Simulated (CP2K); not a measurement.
Runs of CP2K 2026.2 on SiC (Moissanite 3C). It takes space group F-43m (No. 216, cubic). Conventional cell: a = 4.358 Å, b = 4.358 Å, c = 4.358 Å, α = 90.00°, β = 90.00°, γ = 90.00°. Si (site symmetry -43m) is surrounded by 4 C at 1.89 Å. Around C (site symmetry -43m) lie 4 Si at 1.89 Å. 

| level | cutoff radius of the dispersion sum (A) | cutoff of the non-local correlation (Ry) | gap on the mesh (eV) | pressure (GPa) |
| --- | --- | --- | --- | --- |
| PBE+D2 | 20 | - | 1.55 | -1.1 |
| PBE+D3(BJ) | 20 | - | 1.55 | -2.0 |
| PBE+D3(BJ)+ATM | 20 | - | 1.55 | -1.6 |
| PBE | - | - | 1.55 | 2.7 |
| PBE+D4 | 20 | - | 1.55 | -1.6 |
| PBE+D3 | 20 | - | 1.55 | (b) |
| PBE+rVV10 | - | 300 | 1.52 | (a) |

Alike in all rows: task single point; potentials or basis POTENTIAL_UZH Si GTH-PBE-q4, C GTH-PBE-q4; TZVP-MOLOPT-PBE-GTH basis; no spin polarisation; cell as given; k mesh 10 × 10 × 10; smearing fermi-dirac 0.05 eV.

Estimate the missing entries.

(a) 2.2; (b) 0.7.

Caveats: the basis of atomic orbitals isn't converged, which shifts pressures, moduli and gaps.

A k mesh can miss the band edges.

Cost: 7 timed runs behind this (inputs of 2 atoms) needed 53 s to 1.8 min of wall time each (median 55 s), on one thread of Arm Neoverse V1. Of these: PBE+D3(BJ) single point, 53 s; PBE single point, 54 s; PBE+D2 single point, 55 s; PBE+D4 single point, 55 s. This isn't a like-for-like benchmark. The hosts were shared, so the times are rough.
